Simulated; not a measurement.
## V2O5: input and output of an SCF run

The cell (14 atoms) is V2O5 in the coordinates of a database entry, unrelaxed (space group Pmn2_1). Forces or pressure are large there, so the entry is far from the computed equilibrium and may be faulty or of a sample under other conditions, or the chosen U doesn't suit it. Source: COD entry 1011174, which need not be the ambient phase.

Method: DFT, PBE+U, PAW, plane waves, scalar-relativistic.

Input file:

```yaml
crystal:
  lattice:
    - [11.48, 0.0, 0.0]
    - [0.0, 4.36, 0.0]
    - [0.0, 0.0, 3.555]
  atoms:
    - { symbol: V, position: [0.146, 0.095, 0.0], spin: 2.0 }
    - { symbol: V, position: [0.354, 0.905, 0.5], spin: 2.0 }
    - { symbol: V, position: [0.854, 0.095, 0.0], spin: 2.0 }
    - { symbol: V, position: [0.646, 0.905, 0.5], spin: 2.0 }
    - { symbol: O, position: [0.0, 0.17, 0.11] }
    - { symbol: O, position: [0.5, 0.83, 0.61] }
    - { symbol: O, position: [0.155, 0.45, 0.92] }
    - { symbol: O, position: [0.345, 0.55, 0.42] }
    - { symbol: O, position: [0.845, 0.45, 0.92] }
    - { symbol: O, position: [0.655, 0.55, 0.42] }
    - { symbol: O, position: [0.195, 0.04, 0.46] }
    - { symbol: O, position: [0.305, 0.96, 0.96] }
    - { symbol: O, position: [0.805, 0.04, 0.46] }
    - { symbol: O, position: [0.695, 0.96, 0.96] }
magnetization:
  spin_polarized: true
hamiltonian:
  xc: pbe
  pseudopotentials: { kind: paw }
  hubbard: { sites: [{ species: V, l: d, u_eff: 3.25 }] }
basis:
  ecutwfc: 420
kpoints:
  mp_grid: { grid: [2, 3, 4] }
scf:
  occupations: { method: fermi_dirac, width: 0.05 }
  lower_state_search: "off"
output:
  forces: true
  stress: true
  write_density: true
  write_potential: true
  elf: true
  volumetric_format: npy
```

Command:
```sh
dft run input.yaml --threads 4 --pin off --max-ram 9216MiB --backend cpu --events-out ev --progress --plain --runs-dir out
```

Program output, abridged:

```
V: projections on atomic orbitals take those of the free atom [Ne] 3s2 3p6 3d3 4s2, of charge +0.00 (hamiltonian.pseudopotentials.projection_atoms); the dataset's partial waves leave at most 5.8e-7 of an orbital's norm unspanned inside its sphere
O: projections on atomic orbitals take those of the free atom [He] 2s2 2p4, of charge +0.00 (hamiltonian.pseudopotentials.projection_atoms); the dataset's partial waves leave at most 1.9e-8 of an orbital's norm unspanned inside its sphere
Pseudopotentials: kind: paw
Pseudopotential: V, paw, valence charge 13, recommended cutoff 420 eV (normal), V.paw
Pseudopotential: O, paw, valence charge 6, recommended cutoff 420 eV (normal), O.paw
Functional definition: PBE
Crystal: 14 atoms, lattice volume = 177.938 Å³
Basis set: ecut = 420 eV, 3467 PW (Γ), exchange–correlation on 160×60×48 points (8 copies of the dense FFT grid, shifted against one another)
Bands: 74, of which v1, the nominal top of the filled ones, is band 56 counted from 1 (55 counted from 0)
Symmetry: 4 space group operations
Space group: Pmn21 (ITA 31), of the structure as read, at distance tolerance 5.6e-5 Å
Magnetic group: BNS 31.123 (UNI 221), of the structure as read, at distance tolerance 5.6e-5 Å
k-points: 12 of 24 (time reversal used)
Non-local potential: V, projectors of the file, l = 0: 3, l = 1: 2, l = 2: 3, l = 3: 1
Non-local potential: O, projectors of the file, l = 0: 2, l = 1: 2, l = 2: 1
Initial density: superposition of atomic densities (chi_scale 0.1, normalization cell, long waves kept (reshape's long-wave potential 0.04 eV rms))
Starting moments: Σ|m| = 8 μB on 4 of 14 sites
Initial wavefunctions: pseudopotential atomic-orbital guess
Functional: x = pbe(κ = 0.804, μ = 0.2195149727645171), c = pbe(β = 0.06672455060314922)
SCF iter   1: F=—  HF=-17312.462214 eV  |F-HF|=—  |Δ(HF+E_count)|=         —  Δρ=9.19e-2 (↑6.03e-2 ↓9.19e-2)  dr2=2.59e1  dr2_m=5.60e0  M=0.776 μB ∫|m|=6.303 μB  β_m=0.30  ethr=3.10e-3  ⟨swp⟩=6.0  Hψ=6207  notcnv=0  defer=1
preconditioner: auto → Kerker (q_TF=auto, 2.526 Å⁻¹)  [metal: Δε(μ)=0.018 eV  Ē_g=10.279 eV  σ=0.050 eV  W_gap=0.09  n_scr=48 (ndim 8)  ℏωp=24.9 eV  f_vac=0.099  D(μ)=8.29/eV (n_scr^D=76)]
spin=Collinear: Kerker preconditioning applied to the charge; magnetization (m = ρ↑ − ρ↓) channel mixes plain (no charge-response kernel on spin).
SCF iter   2: F=—  HF=-17311.191762 eV  |F-HF|=—  |Δ(HF+E_count)|=    1.27e0  Δρ=6.29e-2 (↑5.88e-2 ↓6.29e-2)  dr2=7.40e0  dr2_m=4.54e0  M=0.000 μB ∫|m|=4.853 μB  β_m=0.30  ethr=3.10e-3  ⟨swp⟩=2.2  Hψ=3006  notcnv=0  defer=219
preconditioner: auto → Resta (q_TF=auto, 2.526 Å⁻¹)  ε∞=6.6  [insulator: Δε(μ)=0.806 eV  Ē_g=10.503 eV  σ=0.050 eV  W_gap=1.00  n_scr=48 (ndim 8)  ℏωp=24.9 eV  f_vac=0.097  D(μ)=0.00/eV (n_scr^D=0)  ε∞_Penn≈6.6]
spin=Collinear: Resta preconditioning applied to the charge; magnetization (m = ρ↑ − ρ↓) channel mixes plain (no charge-response kernel on spin).
SCF iter   3: F=—  HF=-17311.030715 eV  |F-HF|=—  |Δ(HF+E_count)|=   1.61e-1  Δρ=4.82e-2 (↑3.54e-2 ↓4.82e-2)  dr2=3.79e0  dr2_m=2.34e0  M=0.000 μB ∫|m|=4.656 μB  β_m=0.30  ethr=3.10e-3  ⟨swp⟩=2.0  Hψ=2453  notcnv=0  defer=219
SCF iter   4: F=—  HF=-17310.689316 eV  |F-HF|=—  |Δ(HF+E_count)|=   3.41e-1  Δρ=3.21e-2 (↑3.09e-2 ↓3.21e-2)  dr2=7.90e-1  dr2_m=1.48e0  M=0.000 μB ∫|m|=4.000 μB  β_m=0.30  ethr=3.10e-3  ⟨swp⟩=2.0  Hψ=2366  notcnv=0  defer=219
SCF iter   5: F=—  HF=-17310.904384 eV  |F-HF|=—  |Δ(HF+E_count)|=   2.15e-1  Δρ=2.82e-2 (↑2.82e-2 ↓2.16e-2)  dr2=2.21e-1  dr2_m=9.67e-1  M=0.000 μB ∫|m|=3.463 μB  β_m=0.30  ethr=7.06e-4  ⟨swp⟩=2.5  Hψ=2865  notcnv=0  defer=223
SCF iter   6: F=—  HF=-17311.145831 eV  |F-HF|=—  |Δ(HF+E_count)|=   2.41e-1  Δρ=2.09e-2 (↑1.70e-2 ↓2.09e-2)  dr2=5.74e-2  dr2_m=5.82e-1  M=0.000 μB ∫|m|=3.146 μB  β_m=0.30  ethr=1.98e-4  ⟨swp⟩=2.0  Hψ=2746  notcnv=0  defer=223
SCF iter   7: F=—  HF=-17311.288647 eV  |F-HF|=—  |Δ(HF+E_count)|=   1.43e-1  Δρ=1.58e-2 (↑1.58e-2 ↓1.58e-2)  dr2=1.64e-2  dr2_m=4.04e-1  M=0.000 μB ∫|m|=2.766 μB  β_m=0.30  ethr=5.13e-5  ⟨swp⟩=2.0  Hψ=2462  notcnv=0  defer=223
SCF iter   8: F=—  HF=-17311.400610 eV  |F-HF|=—  |Δ(HF+E_count)|=   1.12e-1  Δρ=1.34e-2 (↑1.28e-2 ↓1.34e-2)  dr2=3.06e-3  dr2_m=2.79e-1  M=0.000 μB ∫|m|=2.466 μB  β_m=0.30  ethr=1.47e-5  ⟨swp⟩=2.0  Hψ=2866  notcnv=0  defer=223
SCF iter   9: F=—  HF=-17311.469078 eV  |F-HF|=—  |Δ(HF+E_count)|=   6.85e-2  Δρ=1.13e-2 (↑1.13e-2 ↓1.09e-2)  dr2=1.35e-3  dr2_m=2.01e-1  M=0.000 μB ∫|m|=2.191 μB  β_m=0.30  ethr=2.73e-6  ⟨swp⟩=2.0  Hψ=2505  notcnv=0  defer=223
Mixer restart at iter 9: flushing history
spin-set hold released at iteration 9 (site moments contracting): the magnetisation degrees of freedom join the quasi-Newton model from the next iteration; the mixer history was flushed
SCF iter  10: F=—  HF=-17311.518228 eV  |F-HF|=—  |Δ(HF+E_count)|=   4.91e-2  Δρ=9.59e-3 (↑9.59e-3 ↓9.39e-3)  dr2=8.92e-4  dr2_m=1.47e-1  M=0.000 μB ∫|m|=1.953 μB  β_m=0.40  ethr=1.20e-6  ⟨swp⟩=2.2  Hψ=2664  notcnv=0  defer=223
SCF iter  11: F=—  HF=-17311.634117 eV  |F-HF|=—  |Δ(HF+E_count)|=   1.16e-1  Δρ=5.08e-3 (↑5.08e-3 ↓4.32e-3)  dr2=1.50e-3  dr2_m=3.60e-2  M=0.000 μB ∫|m|=1.082 μB  β_m=0.82  ethr=7.97e-7  ⟨swp⟩=3.5  Hψ=4196  notcnv=0  defer=223
SCF iter  12: F=—  HF=-17311.689003 eV  |F-HF|=—  |Δ(HF+E_count)|=   5.49e-2  Δρ=3.94e-3 (↑2.91e-3 ↓3.94e-3)  dr2=8.81e-2  dr2_m=9.01e-4  M=-0.000 μB ∫|m|=0.164 μB  β_m=0.57  ethr=7.97e-7  ⟨swp⟩=3.0  Hψ=4111  notcnv=0  defer=221
SCF iter  13: F=—  HF=-17311.678291 eV  |F-HF|=—  |Δ(HF+E_count)|=   1.07e-2  Δρ=1.45e-3 (↑1.45e-3 ↓7.57e-4)  dr2=2.28e-3  dr2_m=1.67e-3  M=-0.000 μB ∫|m|=0.192 μB  β_m=0.71  ethr=7.97e-7  ⟨swp⟩=3.0  Hψ=3747  notcnv=0  defer=199
SCF iter  14: F=—  HF=-17311.680276 eV  |F-HF|=—  |Δ(HF+E_count)|=   1.98e-3  Δρ=3.47e-4 (↑2.65e-4 ↓3.47e-4)  dr2=1.14e-4  dr2_m=1.24e-4  M=-0.000 μB ∫|m|=0.045 μB  β_m=0.85  ethr=7.97e-7  ⟨swp⟩=2.3  Hψ=2941  notcnv=0  defer=199
SCF iter  15: F=—  HF=-17311.680512 eV  |F-HF|=—  |Δ(HF+E_count)|=   2.36e-4  Δρ=3.09e-4 (↑3.09e-4 ↓1.47e-4)  dr2=3.04e-4  dr2_m=1.65e-5  M=-0.000 μB ∫|m|=0.014 μB  β_m=0.71  ethr=1.01e-7  ⟨swp⟩=2.0  Hψ=2807  notcnv=0  defer=199
SCF iter  16: F=—  HF=-17311.680484 eV  |F-HF|=—  |Δ(HF+E_count)|=   2.83e-5  Δρ=5.39e-5 (↑3.60e-5 ↓5.39e-5)  dr2=2.86e-6  dr2_m=2.64e-6  M=-0.000 μB ∫|m|=0.004 μB  β_m=0.85  ethr=1.01e-7  ⟨swp⟩=2.0  Hψ=2533  notcnv=0  defer=199
SCF iter  17: F=—  HF=-17311.680496 eV  |F-HF|=—  |Δ(HF+E_count)|=   1.17e-5  Δρ=1.51e-5 (↑1.51e-5 ↓1.10e-5)  dr2=7.21e-7  dr2_m=9.57e-8  M=-0.000 μB ∫|m|=0.001 μB  β_m=0.84  ethr=2.56e-9  ⟨swp⟩=2.0  Hψ=2901  notcnv=0  defer=199
SCF iter  18: F=—  HF=-17311.680496 eV  |F-HF|=—  |Δ(HF+E_count)|=   9.38e-8  Δρ=9.82e-6 (↑7.49e-6 ↓9.82e-6)  dr2=4.89e-7  dr2_m=1.39e-8  M=-0.000 μB ∫|m|=0.000 μB  β_m=0.72  ethr=6.43e-10  ⟨swp⟩=2.0  Hψ=2533  notcnv=0  defer=199
iter 19 did not close the SCF: its close was put off for a magnetic moment that had not settled (scf_convergence_deferred on its scf_iter line)
SCF iter  19: F=-17311.680496 eV  HF=-17311.680496 eV  |F-HF|=1.25e-8  |Δ(HF+E_count)|=   5.07e-8  Δρ=3.00e-6 (↑1.90e-6 ↓3.00e-6)  dr2=3.07e-8  dr2_m=3.45e-9  M=0.000 μB ∫|m|=0.000 μB  β_m=0.79  ethr=8.93e-11  ⟨swp⟩=12.2  Hψ=11223  notcnv=0
iter 20 did not close the SCF: its close was put off for a magnetic moment that had not settled (scf_convergence_deferred on its scf_iter line)
SCF iter  20: F=-17311.680496 eV  HF=-17311.680496 eV  |F-HF|=4.15e-10  |Δ(HF+E_count)|=   5.98e-9  Δρ=9.55e-7 (↑6.69e-7 ↓9.55e-7)  dr2=4.39e-9  dr2_m=5.27e-10  M=0.000 μB ∫|m|=0.000 μB  β_m=0.90  ethr=2.74e-11  ⟨swp⟩=5.1  Hψ=8813  notcnv=0
SCF iter  21: F=-17311.680496 eV  HF=-17311.680496 eV  |F-HF|=5.75e-9  |Δ(HF+E_count)|=   3.22e-9  Δρ=1.11e-6 (↑1.11e-6 ↓8.69e-7)  dr2=7.34e-9  dr2_m=7.20e-11  M=0.000 μB ∫|m|=0.000 μB  ethr=3.92e-12  ⟨swp⟩=4.7  Hψ=7983  notcnv=0
WARN: the starting moments were not kept: the SCF closed with an absolute magnetisation of 3.1e-5 μB, where they sum to 8 μB in size (4 sites). That is at most 0.1 of that sum. Measured as dr2_m measures the in/out step, that magnetisation stands 1.0e-10 eV from none, at or under the dr2_threshold of 1.0e-7 eV: it is no larger than a step whose dr2_m would equal this threshold. The system may hold no moment; this SCF shows only that its start led to no more than that. [...]
SCF 1 converged in 21 iterations: F = -17311.680496 eV  dr2 = 7.34e-9
  greatest PAW one-centre occupation: 1.000 electrons in one spin orbital (limit 2), on the V atom at site 1 (counted from 0), in its partial waves of l = 0
SCF converged after 21 iterations
Magnetization: 0.0000 μB (56.0000 up, 56.0000 down)
Absolute magnetization: 0.0000 μB (∫|ρ↑−ρ↓|, with the PAW one-centre terms)
Spin contamination: 0.0000 ħ² per cell (⟨S²⟩ above its minimum at these occupations)
Per-site moments (μB) at R_I (Å): [(1.9328e-6, 0.6505), (1.9328e-6, 0.6505), (1.9328e-6, 0.6505), (1.9328e-6, 0.6505), (-8.3459e-7, 0.7226), (-8.3459e-7, 0.7226), (-1.4654e-6, 0.6505), (-1.4654e-6, 0.6505), (-1.4654e-6, 0.6505), (-1.4654e-6, 0.6505), (-1.1164e-6, 0.7201), (-1.1164e-6, 0.7201), (-1.1164e-6, 0.7201), (-1.1164e-6, 0.7201)]
Free energy (F): -17311.680496 eV
Harris-Foulkes:  -17311.680496 eV  (|F-HF|=5.75e-9)
Internal energy: -17311.680496 eV  (E = F + TS)
E sigma→0 (E₀):  -17311.680496 eV
Fermi energy:    6.222911 eV
--- Per-component energies (eV) ---
  E_band       = -1387.128331
  E_kinetic    = 3108.539185
  E_local      = -11778.459006  (includes V_loc(G=0)·N_el)
  E_nonlocal   = 277.347732
  E_hartree    = 4864.358706
  E_xc         = -1259.557295
  E_vxc        = -1602.361023  (∫ρ·V_xc dr)
  E_hubbard    = 13.958358  (on-site DFT+U / exact-exchange correction)
  E_vhub       = 6.927803  (the Hubbard potential's part of the band-sum identity)
  E_paw        = -6019.315494  (= ΣΔE_a)
  E_vpaw       = -1127.870216  (= ΣTr[D̂ρ^β])
  E_aug_tail   = 0.025489  (compensation charges beyond the density's cutoff)
  E_ewald      = -6518.578170
  E_smearing   = -0.000000  (= −TS)
  E_closure    = 0.000000  (closes the sum)
  Σ components = -17311.680496   (vs F -17311.680496, Δ=0.00e0)
--- Forces (eV/Å), atoms counted from 1 ---
  atom   1  V      0.05108869     1.68921067    -2.05771566
  atom   2  V     -0.05108869    -1.68921067    -2.05771566
  atom   3  V     -0.05108869     1.68921067    -2.05771566
  atom   4  V      0.05108869    -1.68921067    -2.05771566
  atom   5  O      0.00000000    -3.65669848     0.60190204
  atom   6  O     -0.00000000     3.65669848     0.60190204
  atom   7  O      1.10687384     1.94300559     0.10659359
  atom   8  O     -1.10687384    -1.94300559     0.10659359
  atom   9  O     -1.10687384     1.94300559     0.10659359
  atom  10  O      1.10687384    -1.94300559     0.10659359
  atom  11  O     -1.80930264    -0.45135828     1.65017405
  atom  12  O      1.80930264     0.45135828     1.65017405
  atom  13  O      1.80930264    -0.45135828     1.65017405
  atom  14  O     -1.80930264     0.45135828     1.65017405
  max |Σ_I F_I| component: 1.20e-5 eV/Å
--- Stress (GPa, compression-positive) ---
       28.199412      -0.000000      -0.000000
       -0.000000       7.820307       0.000000
       -0.000000       0.000000      16.791203
  P = ⅓ Tr σ = 17.6036 GPa (176.036 kbar)
--- Band table (eV; the first three rows and the last of 24) ---
k-point 0 ↑: bands = ["-59.8048", "-59.8023", "-59.7907", "-59.7877", "-33.8522", "-33.8143", "-33.7856", "-33.7821", "-33.7635", "-33.7358", "-33.7141", "-33.6712", "-33.6599", "-33.6336", "-33.6124", "-33.6067", "-13.4605", "-13.2869", "-12.0086", "-11.7365", "-11.6788", "-11.6754", "-11.2009", "-11.1638", "-10.9622", "-10.8713", "-0.5512", "-0.4814", "-0.4564", "-0.1948", "0.3227", "1.0168", "1.1582", "1.1984", "1.3335", "1.8570", "2.2361", "2.3119", "2.4226", "2.4534", "2.5338", "2.5659", "2.7560", "2.7618", "2.8865", "3.1876", "3.3022", "3.5580", "3.5795", "3.6849", [...]
k-point 1 ↑: bands = ["-59.8016", "-59.7991", "-59.7916", "-59.7890", "-33.8432", "-33.8101", "-33.7885", "-33.7836", "-33.7632", "-33.7453", "-33.7365", "-33.7099", "-33.6617", "-33.6376", "-33.6294", "-33.6260", "-13.0777", "-12.8882", "-11.9987", "-11.6970", "-11.6441", "-11.6335", "-11.1526", "-11.1166", "-11.0228", "-10.9217", "-0.9030", "-0.8559", "-0.2298", "0.1621", "0.4395", "0.9959", "1.2190", "1.2512", "1.4831", "1.6421", "1.7447", "1.8613", "2.0726", "2.0843", "2.1448", "2.5425", "2.6479", "2.7803", "2.7842", "2.8499", "3.1152", "3.3394", "3.4768", "3.5426", [...]
k-point 2 ↑: bands = ["-59.7953", "-59.7953", "-59.7929", "-59.7929", "-33.8188", "-33.8188", "-33.7984", "-33.7984", "-33.7633", "-33.7633", "-33.7385", "-33.7385", "-33.6635", "-33.6635", "-33.6368", "-33.6368", "-12.3297", "-12.3297", "-12.0682", "-12.0682", "-11.6381", "-11.6381", "-11.0819", "-11.0819", "-11.0230", "-11.0230", "-0.2395", "-0.2395", "-0.1843", "-0.1843", "0.4273", "0.4273", "1.0438", "1.0438", "1.2043", "1.2043", "1.3481", "1.3481", "1.6936", "1.6936", "2.3715", "2.3715", "2.7700", "2.7700", "2.7946", "2.7946", "3.0082", "3.0082", "3.2629", "3.2629", [...]
k-point 11 ↓: bands = ["-59.7953", "-59.7953", "-59.7930", "-59.7930", "-33.8191", "-33.8191", "-33.8012", "-33.8012", "-33.7644", "-33.7644", "-33.7399", "-33.7399", "-33.6616", "-33.6616", "-33.6380", "-33.6380", "-12.2783", "-12.2783", "-12.0396", "-12.0396", "-11.6567", "-11.6567", "-11.0258", "-11.0258", "-10.9571", "-10.9571", "-0.3697", "-0.3697", "-0.0284", "-0.0284", "0.3331", "0.3331", "0.6196", "0.6196", "0.7858", "0.7858", "1.4684", "1.4684", "1.6349", "1.6349", "1.9838", "1.9838", "2.2491", "2.2491", "2.3486", "2.3486", "3.0240", "3.0240", "3.7190", "3.7190", [...]
```

The program warns that the starting moments weren't kept.

The run took 38 s on 4 threads of AMD EPYC 7R43 64-Core Processor (Zen 3), on a shared host, peak memory 0.77 GiB.
